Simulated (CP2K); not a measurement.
Runs of CP2K 2026.2 on Ir. Symmetry: Fm-3m, No. 225, cubic system. The conventional cell has a = 3.831 Å, b = 3.831 Å, c = 3.831 Å, α = 90.00°, β = 90.00°, γ = 90.00°. Around Ir (site symmetry m-3m) lie 12 Ir at 2.71 Å. 

```tsv
task	level	potentials or basis	smearing	EPS_DEFAULT	NGRIDS	basis sets	potentials	points a segment of the path (NPOINTS)	gap on the mesh (eV)	pressure (GPa)	V0 of scaled cells (Å³/atom)	B0 (GPa)
band structure	r2SCAN	POTENTIAL_UZH Ir GTH-PBE-q17; TZVP-MOLOPT-PBE-GTH basis	fermi-dirac 0.05 eV	1.0E-9	5	Ir TZVP-MOLOPT-PBE-GTH-q17	Ir GTH-PBE-q17 of POTENTIAL_UZH	6	none	(c)	-	-
equation of state	PBEsol	POTENTIAL_UZH Ir GTH-PBE-q17; TZVP-MOLOPT-PBE-GTH basis	fermi-dirac 0.05 eV	1.0E-10	5	Ir TZVP-MOLOPT-PBE-GTH-q17	Ir GTH-PBE-q17 of POTENTIAL_UZH	-	-	-	14.00	394
band structure	vdW-DF-cx	POTENTIAL_UZH Ir GTH-PBE-q17; TZVP-MOLOPT-PBE-GTH basis	fermi-dirac 0.05 eV	1.0E-9	5	Ir TZVP-MOLOPT-PBE-GTH-q17	Ir GTH-PBE-q17 of POTENTIAL_UZH	6	none	0.9	-	-
equation of state	PBEsol	POTENTIAL_UZH Ir GTH-PBE-q17; TZVP-MOLOPT-PBE-GTH basis	fermi-dirac 0.0259 eV	1.0E-10	5	Ir TZVP-MOLOPT-PBE-GTH-q17	Ir GTH-PBE-q17 of POTENTIAL_UZH	-	-	-	14.00	(b)
equation of state	LDA	GTH_POTENTIALS Ir GTH-PADE-q17; TZVP-MOLOPT-PBE-GTH basis	fermi-dirac 0.1 eV	1.0E-9	4	Ir TZVP-MOLOPT-PBE-GTH-q17	Ir GTH-PADE-q17 of GTH_POTENTIALS	-	-	-	13.30	364
band structure	vdW-DF2	POTENTIAL_UZH Ir GTH-PBE-q17; TZVP-MOLOPT-PBE-GTH basis	fermi-dirac 0.05 eV	1.0E-9	5	Ir TZVP-MOLOPT-PBE-GTH-q17	Ir GTH-PBE-q17 of POTENTIAL_UZH	6	none	38.1	-	-
band structure	LDA	GTH_POTENTIALS Ir GTH-PADE-q17; TZVP-MOLOPT-PBE-GTH basis	fermi-dirac 0.05 eV	1.0E-9	5	Ir TZVP-MOLOPT-PBE-GTH-q17	Ir GTH-PADE-q17 of GTH_POTENTIALS	8	none	-18.8	-	-
band structure	LDA	GTH_POTENTIALS Ir GTH-PADE-q17; TZVP-MOLOPT-PBE-GTH basis	fermi-dirac 0.0259 eV	1.0E-9	4	Ir TZVP-MOLOPT-PBE-GTH-q17	Ir GTH-PADE-q17 of GTH_POTENTIALS	6	none	-18.8	-	-
single point	PBE	POTENTIAL_UZH Ir GTH-PBE-q17; TZVP-MOLOPT-PBE-GTH basis	gaussian 0.05 eV	1.0E-10	4	Ir TZVP-MOLOPT-PBE-GTH-q17	Ir GTH-PBE-q17 of POTENTIAL_UZH	-	none	(a)	-	-
single point	PBEsol	POTENTIAL_UZH Ir GTH-PBE-q17; TZVP-MOLOPT-PBE-GTH basis	fermi-dirac 0.05 eV	1.0E-10	4	Ir TZVP-MOLOPT-PBE-GTH-q17	Ir GTH-PBE-q17 of POTENTIAL_UZH	-	none	-1.7	-	-
band structure	OLYP	POTENTIAL_UZH Ir GTH-PBE-q17; TZVP-MOLOPT-PBE-GTH basis	fermi-dirac 0.05 eV	1.0E-9	5	Ir TZVP-MOLOPT-PBE-GTH-q17	Ir GTH-PBE-q17 of POTENTIAL_UZH	6	none	0.1	-	-
band structure	PBE	GTH_POTENTIALS Ir GTH-PBE-q17; DZVP-MOLOPT-SR-GTH basis	fermi-dirac 0.05 eV	1.0E-9	5	Ir DZVP-MOLOPT-SR-GTH-q17	Ir GTH-PBE-q17 of GTH_POTENTIALS	6	none	9.0	-	-
```

Alike in all rows: no spin polarisation; cell as given; k mesh 12 × 12 × 12.

Question: Fill in the values left out.

Answer: (a) 9.2; (b) 395; (c) 2.6.

Caveats: the basis of atomic orbitals isn't converged, which shifts pressures, moduli and gaps; the potentials were made for another functional, which shifts forces and pressure (some runs); so large a pressure means that the cell lies far from this level's equilibrium, or that cutoff or potentials fall short (some runs); the pressure on the cell as given is tens of GPa (some runs).

A k mesh can miss the band edges, and the runs leave out spin-orbit coupling on Ir.

A gap of «none» marks a metal or a gap under the smearing width.

Not every run made on this cell is shown here.

Cost: 12 timed runs behind this took 60 s to 10 min of wall time each (median 1.9 min), on 1 to 2 threads of various AMD EPYC, Arm Neoverse and Intel Xeon processors. For example: PBE band structure, 60 s on one thread; OLYP band structure, 1.7 min on one thread; vdW-DF-cx band structure, 1.8 min on one thread; vdW-DF2 band structure, 1.8 min on one thread; PBE single point, 4.1 min on one thread; PBEsol equation of state (2 runs), 9 to 10 min each on one thread. This isn't a like-for-like benchmark. The hosts were shared with other jobs.
